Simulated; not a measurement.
InP, 4 atoms in the cell. The structure is hexagonal, space group P6_3mc (No. 186). Conventional cell: a = 4.168 Å, b = 4.168 Å, c = 6.840 Å, α = 90.00°, β = 90.00°, γ = 120.00°. In (site symmetry 3m) is surrounded by 4 P at 2.55 to 2.56 Å. P (site symmetry 3m) has 4 In at 2.55 to 2.56 Å as nearest neighbours. Measurements of this composition are mostly on another form, of space group No. 216.

| Quantity | Value |
| --- | --- |
| Program | unnamed code |
| Task | relaxation of cell and atoms |
| Functional | RPBE |
| Dispersion | D3(BJ) |
| Potentials or basis | built-in PAW |
| Cutoff | 420 eV (not typed: the program's choice for these potentials) |
| k mesh | 7 × 7 × 4 |
| Occupations | fermi-dirac, width 0.05 eV |
| Spin | no spin polarisation |

Potentials or basis: built-in PAW.

Launch:

```console
$ dft run input.yaml --threads 2 --pin off --max-ram 5120MiB --backend cpu --events-out ev --progress --plain --runs-dir out
```

Hardware: 2 threads of Arm Neoverse V1, on a shared host.

Question: How long does it take, and how much memory?

Answer: Wall time 14 s on 2 threads of Arm Neoverse V1 (shared host), peak memory 0.36 GiB. Counts: scf iterations 27, plane waves 1811, k points 24, bands 22, ion steps 5.
